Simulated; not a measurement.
A single-point calculation of GaAs (P6_3mc) from a database structure with a PAW code, at the level PBE. The cell was relaxed with r2SCAN and then strained (isotropic -3.29 % on every length), with the atoms relaxed again with r2SCAN; k points keep the names of the unstrained zone.

Input (YAML):
```yaml
crystal:
  lattice:
    - [3.8634764317, 0.0, 0.0]
    - [-1.9317382159, 3.3458687368, 0.0]
    - [0.0, 0.0, 6.3664513406]
  atoms:
    - { symbol: Ga, position: [0.3333333333, 0.6666666667, 1.0002657209] }
    - { symbol: Ga, position: [0.6666666667, 0.3333333333, 0.5002657209] }
    - { symbol: As, position: [0.3333333333, 0.6666666667, 0.3737342791] }
    - { symbol: As, position: [0.6666666667, 0.3333333333, 0.8737342791] }
kpoints:
  mp_grid: { grid: [12, 12, 4] }
  band_path:
    path:
      - [0.0, 0.0, 0.0]
      - [0.5, 0.0, 0.0]
      - [0.3333333333, 0.3333333333, 0.0]
      - [0.0, 0.0, 0.5]
      - [0.5, 0.0, 0.5]
      - [0.3333333333, 0.3333333333, 0.5]
    npoints: 1
hamiltonian:
  xc: pbe
scf:
  occupations: { method: fermi_dirac, width: 0.02 }
  n_extra_bands: 5
output:
  forces: true
  stress: true
  eigenvalues: true
```

Command: `dft run input.yaml --threads 4 --pin off --max-ram 4608MiB --backend cpu --events-out ev --progress --plain --runs-dir out`. It took 8.3 s on 4 threads of Intel(R) Xeon(R) Processor @ 2.50GHz (Skylake/Cascade Lake), on a shared host; peak host memory 0.46 GiB.

Main lines of the log:
```
Pseudopotential: Ga, paw, valence charge 13, recommended cutoff 420 eV (normal)
Pseudopotential: As, paw, valence charge 15, recommended cutoff 420 eV (normal)
Functional definition: PBE
Crystal: 4 atoms, lattice volume = 82.297 Å³
Basis set: ecut = 420 eV, 1617 PW (Γ)
Bands: 33, of which v1, the nominal top of the filled ones, is band 28 counted from 1 (27 counted from 0)
Symmetry: 12 space group operations
Space group: P63mc (ITA 186)
k-points: 57 of 576 (time reversal used)
preconditioner: auto → Resta (q_TF=auto, 2.559 Å⁻¹)  ε∞=3.8  [insulator: Δε(μ)=0.930 eV  σ=0.020 eV  ℏωp=24.6 eV]
SCF converged after 7 iterations
Free energy (F): -17279.266505 eV
Fermi energy:    10.114534 eV
--- Per-component energies (eV) ---
  E_band       = -560.894693
  E_kinetic    = 444.549461
  E_local      = -7569.849034
  E_nonlocal   = -491.871714
  E_hartree    = 3846.046536
  E_xc         = -299.911656
  E_vxc        = -278.981259
  E_paw        = -7647.409912
  E_vpaw       = -356.837474
  E_ewald      = -5560.819945
--- Forces (eV/Å), atoms counted from 1 ---
  atom   1  Ga      0.00000      0.00000      0.00125
  atom   2  Ga      0.00000      0.00000      0.00125
  atom   3  As      0.00000      0.00000    -0.00126
  atom   4  As      0.00000      0.00000    -0.00126
--- Stress (GPa, compression-positive) ---
       11.791284       0.000000       0.000000
        0.000000      11.791284       0.000000
        0.000000       0.000000      12.202185
  P = ⅓ Tr σ = 11.9283 GPa (119.283 kbar)
```

Levels at the listed points, from bands.tsv (eV from the Fermi energy, bands near the gap, counted from 0):
```tsv
# k_distance	band_23	band_24	band_25	band_26	band_27	band_28	band_29	band_30	band_31
# fermi_ev = 10.114534
# [0, 0, 0] at k_distance = 0.000000
# [0.5, 0, 0] at k_distance = 0.938947
# [0.3333333333, 0.3333333333, 0] at k_distance = 1.481048
# [0, 0, 0.5] at k_distance = 2.672265
# [0.5, 0, 0.5] at k_distance = 3.611212
# [0.3333333333, 0.3333333333, 0.5] at k_distance = 4.153313
# levels_relative_to = fermi_ev
0.000	-1.911	-1.911	-0.703	-0.477	-0.477	0.463	0.765	2.980	2.980
0.939	-6.692	-5.144	-3.581	-3.296	-1.867	0.726	2.103	3.300	4.067
1.481	-7.136	-5.647	-3.994	-3.994	-3.710	1.427	4.777	4.777	6.273
2.672	-4.995	-1.300	-1.300	-1.300	-1.300	1.266	1.266	3.859	3.859
3.611	-7.745	-2.974	-2.974	-2.874	-2.874	0.854	0.854	2.345	2.345
4.153	-7.705	-4.878	-4.878	-2.476	-2.476	1.689	1.689	4.209	4.209
```
In order the rows are Γ, M, K, A, L, H.

The PBE gap is direct at Γ: 0.94 eV. Edges are sought over the mesh and the listed points. At this geometry PBE finds +11.93 GPa, compression counted positive: its own equilibrium volume is larger.

The values are computed, spin-unpolarised, and not measurements.

The runs are scalar-relativistic, without spin-orbit coupling.
